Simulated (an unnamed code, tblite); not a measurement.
# BaPbO$_{3}$ with GFN2-xTB from a Python script

These are simulated results from tblite 0.8.0, not measurements. The cell began as a measured structure and was relaxed with r2SCAN in plane waves (unnamed code). All runs are without spin polarisation.

Space group Imma (No. 74), orthorhombic; a = 6.047 Å, b = 8.534 Å, c = 6.118 Å in the conventional setting, 15.79 Å³ an atom. Ba has 12 O at 2.69–3.43 Å; Pb has 6 O at 2.17 Å; O has 2 Pb at 2.17 Å and 4 Ba at 2.81–3.27 Å; O has 2 Pb at 2.17 Å and 4 Ba at 2.69–3.43 Å.

tblite solves periodic systems at the zone centre alone, so the script builds a cluster of 2×1×2 conventional cells (80 atoms), which folds in a coarse mesh of k points.

The script, run.py:

```python
import json
from ase import Atoms
from ase.build import make_supercell
from ase.units import Bohr, GPa, Hartree
from tblite.interface import Calculator

atoms = Atoms(['Ba', 'Ba', 'Pb', 'Pb', 'O', 'O', 'O', 'O', 'O', 'O'],
              cell=[[4.30095454, -4.26703931, 0.00473589], [4.30095454, 4.26703931, 0.00473589], [-4.25491174, 0.0, 4.29627835]],
              scaled_positions=[[0.74531329, 0.74531329, 0.995327788], [0.25468671, 0.25468671, 0.004672212], [0.0, 0.5, 0.5], [0.5, 0.0, 0.5], [0.713973049, 0.286026951, 0.0], [0.286026951, 0.713973049, 0.0], [0.814893337, 0.814893337, 0.5647896], [0.185106663, 0.185106663, 0.4352104], [0.286112774, 0.713887226, 0.5], [0.713887226, 0.286112774, 0.5]],
              pbc=True)
cluster = make_supercell(atoms, [[0, 0, -2], [-1, 1, 0], [2, 2, 2]])
calc = Calculator('GFN2-xTB', cluster.numbers, cluster.positions / Bohr, lattice=cluster.cell[:] / Bohr, periodic=cluster.pbc)
calc.set('temperature', 0.02 / Hartree)
calc.set('max-iter', 150)
res = calc.singlepoint()
levels = res.get('orbital-energies') * Hartree
nv = round(res.get('orbital-occupations').sum() / 2)
cells = len(cluster) // len(atoms)
out = {'energy_per_cell': res.get('energy') * Hartree / cells, 'homo': levels[nv - 1], 'lumo': levels[nv],
       'stress': (-res.get('virial') * Hartree / cluster.get_volume() / GPa).tolist(), 'charges': res.get('charges')[:len(atoms)].tolist(), 'electrons': 2 * nv / cells}
json.dump(out, open('results.json', 'w'))
for key, value in out.items():
    print(key, value)
```

Command: `python run.py`.

Output:

```
------------------------------------------------------------
  cycle        total energy    energy error   density error
------------------------------------------------------------
      1     -220.5840295215  -2.2072574E+02   4.1254684E-01
      2     -233.4674117975  -1.2883382E+01   7.4744789E-01
      3     -237.5204972841  -4.0530855E+00   4.3505737E-01
      4     -237.2525890581   2.6790823E-01   3.3996231E-01
      5     -238.3610338149  -1.1084448E+00   1.4830639E-01
      6     -238.7314719836  -3.7043817E-01   8.4971981E-02
      7     -238.4346261860   2.9684580E-01   1.1154887E-01
      8     -238.3728069338   6.1819252E-02   1.2426832E-01
      9     -238.6740320628  -3.0122513E-01   1.0290617E-01
     10     -238.6750644651  -1.0324023E-03   1.0036672E-01
     11     -238.7313615238  -5.6297059E-02   7.0719132E-02
     12     -238.7357107392  -4.3492154E-03   4.5090977E-02
     13     -238.6908108938   4.4899845E-02   7.4557277E-02
     14     -238.7525427720  -6.1731878E-02   5.2954929E-02
     15     -238.7252165236   2.7326248E-02   4.8474204E-02
     16     -238.7315764014  -6.3598777E-03   4.7580109E-02
     17     -238.7568905735  -2.5314172E-02   4.2318591E-02
     18     -238.7421930162   1.4697557E-02   3.9984679E-02
     19     -238.6844681470   5.7724869E-02   3.8294485E-02
     20     -238.7708489776  -8.6380831E-02   3.3411291E-02
     21     -238.7770388373  -6.1898598E-03   2.7080430E-02
     22     -238.7858409900  -8.8021527E-03   2.1296198E-02
     23     -238.7840713820   1.7696080E-03   1.6345735E-02
     24     -238.7874335596  -3.3621776E-03   1.5078064E-02
     25     -238.7874430615  -9.5019270E-06   1.4504845E-02
     26     -238.7889014141  -1.4583525E-03   1.5758946E-02
     27     -238.7912844176  -2.3830035E-03   1.3404519E-02
     28     -238.7914600088  -1.7559115E-04   1.0051593E-02
     29     -238.7918033678  -3.4335909E-04   9.6386591E-03
     30     -238.7911663596   6.3700820E-04   9.4562715E-03
     31     -238.7915179791  -3.5161944E-04   8.9396179E-03
     32     -238.7921742024  -6.5622331E-04   6.5138490E-03
     33     -238.7928926464  -7.1844402E-04   5.3702249E-03
     34     -238.7926921018   2.0054461E-04   5.1026815E-03
     35     -238.7929782516  -2.8614982E-04   4.3423037E-03
     36     -238.7928317146   1.4653701E-04   3.9496718E-03
     37     -238.7934208540  -5.8913941E-04   2.0534142E-03
     38     -238.7934653015  -4.4447458E-05   1.8251888E-03
     39     -238.7933959481   6.9353371E-05   1.9251535E-03
     40     -238.7934477364  -5.1788267E-05   1.7618360E-03
     41     -238.7934791714  -3.1435047E-05   1.7881730E-03
     42     -238.7934279846   5.1186852E-05   2.4069410E-03
     43     -238.7934179410   1.0043604E-05   2.6931796E-03
     44     -238.7934900804  -7.2139382E-05   2.4781421E-03
     45     -238.7934377441   5.2336243E-05   3.1955702E-03
     46     -238.7934548421  -1.7097972E-05   3.2688011E-03
     47     -238.7934816401  -2.6798006E-05   2.8617054E-03
     48     -238.7934807699   8.7016036E-07   2.8752721E-03
     49     -238.7934713164   9.4535111E-06   2.9358133E-03
     50     -238.7934730743  -1.7578774E-06   2.7693200E-03
[... 2 lines left out ...]
     53     -238.7935465653  -4.9711385E-05   2.1065959E-03
     54     -238.7935468239  -2.5863713E-07   2.1099590E-03
     55     -238.7935468635  -3.9629327E-08   2.1021288E-03
     56     -238.7935374207   9.4428650E-06   2.1679031E-03
     57     -238.7935496912  -1.2270592E-05   2.0311933E-03
     58     -238.7935568081  -7.1168751E-06   1.9509208E-03
     59     -238.7935607057  -3.8975971E-06   1.9526726E-03
     60     -238.7935778092  -1.7103473E-05   1.6326766E-03
     61     -238.7935770283   7.8093663E-07   1.6500977E-03
     62     -238.7935840331  -7.0048226E-06   1.4420527E-03
     63     -238.7935901152  -6.0821422E-06   1.3074448E-03
     64     -238.7935876858   2.4294679E-06   1.3718159E-03
     65     -238.7935952344  -7.5486487E-06   1.2013524E-03
     66     -238.7935955951  -3.6067411E-07   1.1867829E-03
     67     -238.7935951477   4.4733488E-07   1.1445639E-03
     68     -238.7936058352  -1.0687475E-05   7.3251249E-04
     69     -238.7936090076  -3.1723908E-06   7.0640991E-04
     70     -238.7936092191  -2.1147531E-07   7.0819118E-04
     71     -238.7936116261  -2.4070224E-06   6.9570935E-04
     72     -238.7936117335  -1.0742059E-07   6.9830249E-04
     73     -238.7936103897   1.3438117E-06   7.1552507E-04
     74     -238.7936105546  -1.6489534E-07   7.2806393E-04
     75     -238.7936091383   1.4162962E-06   7.5791434E-04
     76     -238.7936084929   6.4540899E-07   7.4569222E-04
     77     -238.7936102333  -1.7403757E-06   7.0727507E-04
     78     -238.7936096786   5.5472040E-07   7.0645129E-04
     79     -238.7936091050   5.7353438E-07   6.8843821E-04
     80     -238.7936088721   2.3294012E-07   7.2976098E-04
     81     -238.7936108745  -2.0024146E-06   6.5172130E-04
     82     -238.7936093552   1.5193250E-06   7.0662016E-04
     83     -238.7936160257  -6.6705409E-06   3.5789966E-04
     84     -238.7936192848  -3.2591009E-06   2.2842578E-04
     85     -238.7936196428  -3.5802992E-07   2.2059080E-04
     86     -238.7936190902   5.5261359E-07   2.3491354E-04
     87     -238.7936200198  -9.2959959E-07   2.1605816E-04
     88     -238.7936197566   2.6320080E-07   2.2383088E-04
     89     -238.7936194552   3.0142209E-07   2.2803165E-04
     90     -238.7936203773  -9.2209973E-07   2.0088497E-04
     91     -238.7936222096  -1.8322863E-06   1.5603955E-04
     92     -238.7936224007  -1.9114523E-07   1.5373206E-04
     93     -238.7936228211  -4.2037033E-07   1.4326470E-04
     94     -238.7936228531  -3.1989487E-08   1.4249250E-04
     95     -238.7936227874   6.5732308E-08   1.4657002E-04
     96     -238.7936232254  -4.3803911E-07   1.3103072E-04
     97     -238.7936233741  -1.4872202E-07   1.2466454E-04
     98     -238.7936234884  -1.1422705E-07   1.2063796E-04
     99     -238.7936239563  -4.6791183E-07   1.0667135E-04
    100     -238.7936241249  -1.6860875E-07   9.9600987E-05
    101     -238.7936241604  -3.5562351E-08   1.0854370E-04
    102     -238.7936246615  -5.0110305E-07   1.0162777E-04
    103     -238.7936248877  -2.2614074E-07   8.4547960E-05
    104     -238.7936249193  -3.1586438E-08   7.5934087E-05
    105     -238.7936249393  -2.0048532E-08   7.9566481E-05
    106     -238.7936249913  -5.2020852E-08   6.3432727E-05
    107     -238.7936249585   3.2848533E-08   6.3122793E-05
    108     -238.7936249603  -1.7751063E-09   6.3327303E-05
    109     -238.7936249381   2.2147674E-08   5.6059635E-05
    110     -238.7936249559  -1.7776671E-08   4.8080096E-05
    111     -238.7936249527   3.2253809E-09   4.7207111E-05
    112     -238.7936249738  -2.1159281E-08   5.4530966E-05
    113     -238.7936249788  -4.9475659E-09   6.2092731E-05
    114     -238.7936250033  -2.4564855E-08   5.3081976E-05
    115     -238.7936249869   1.6406858E-08   5.4819407E-05
    116     -238.7936249647   2.2249594E-08   4.9956679E-05
    117     -238.7936249547   1.0024081E-08   4.2691415E-05
    118     -238.7936249664  -1.1744277E-08   4.0448112E-05
    119     -238.7936249765  -1.0117162E-08   3.9238741E-05
    120     -238.7936249776  -1.0447536E-09   3.9253376E-05
    121     -238.7936249959  -1.8304235E-08   3.7961200E-05
    122     -238.7936250283  -3.2409503E-08   3.4596072E-05
    123     -238.7936250485  -2.0224604E-08   2.6927796E-05
    124     -238.7936250565  -8.0228801E-09   2.5352701E-05
    125     -238.7936250611  -4.6100297E-09   2.9492019E-05
    126     -238.7936250615  -3.4023628E-10   2.9888843E-05
    127     -238.7936250620  -5.1880988E-10   3.2175494E-05
    128     -238.7936250519   1.0143367E-08   4.9126192E-05
    129     -238.7936250541  -2.2396023E-09   4.7766573E-05
    130     -238.7936250487   5.3968279E-09   4.6249665E-05
    131     -238.7936250267   2.1993401E-08   4.2302543E-05
    132     -238.7936250273  -6.3141670E-10   4.9922457E-05
    133     -238.7936250365  -9.1361017E-09   4.7831764E-05
    134     -238.7936250505  -1.4012016E-08   4.5982665E-05
    135     -238.7936250380   1.2470935E-08   4.5817395E-05
    136     -238.7936250266   1.1389062E-08   3.9178499E-05
    137     -238.7936250309  -4.2818158E-09   3.0753692E-05
    138     -238.7936250288   2.1319693E-09   3.0513932E-05
    139     -238.7936250397  -1.0960804E-08   2.3059798E-05
    140     -238.7936250579  -1.8173012E-08   1.6468816E-05
------------------------------------------------------------

energy_per_cell -812.2381889510767
homo -14.000931196856827
lumo -13.993133815778668
stress [[-11.117474632225884, 1.4292474543733456e-07, 0.35428212370489615], [1.429247453884968e-07, -12.239107819556045, 3.3220512762509124e-08], [0.354282123704896, 3.322051284168436e-08, -11.1276767
charges [0.3925662341082815, 0.3925738949922084, 0.5096563282340965, 0.5096509612979596, -0.3016319379823589, -0.30169071068139064, -0.29890040309187027, -0.2988956463812886, -0.3016814965880823, -0.3
electrons 48.0
```

The cycle table is in hartree for the whole cluster, and the lines after it are in eV (the energy for one cell). The printed stress is in GPa and positive in compression, and the pressure is its mean diagonal.

GFN2-xTB gives a level spacing of 0.01 eV, too small to call a gap. On the same cell, plane-wave PBE (unnamed code, 6×6×6 k points and the special points) gives a gap of 0.22 eV and r2SCAN a gap of 0.29 eV; on shared hosts these took about 35 and 76 core-seconds on the 10-atom cell. Spin-orbit coupling, left out in all these runs, can cut or reorder the gap by tenths of an eV, up to about 1 eV with Pb or Bi.

The same script was run on cells scaled at fixed shape and fractional coordinates:

| volume (Å³/atom) | energy (meV/atom) | pressure (GPa, positive in compression) | gap (eV) |
| --- | --- | --- | --- |
| 13.89 | -134.3 | -11.47 | 0.01 |
| 14.84 | -67.6 | -11.34 | 0.01 |
| 15.79 | 0.0 | -11.49 | 0.01 |
| 16.73 | 67.9 | -11.32 | 0.01 |
| 17.68 | 134.7 | -11.29 | 0.00 |

The minimum lies beyond the smallest of these volumes.

xTB was fitted mostly to molecules, and a small cluster samples few k points, so gaps, pressures and kinks along a curve can be far from a solid's.

Spin-orbit coupling is left out; in compounds of Pb, Bi, Tl or Hg it can lower a gap by up to about 1 eV, split its edges or invert the bands.
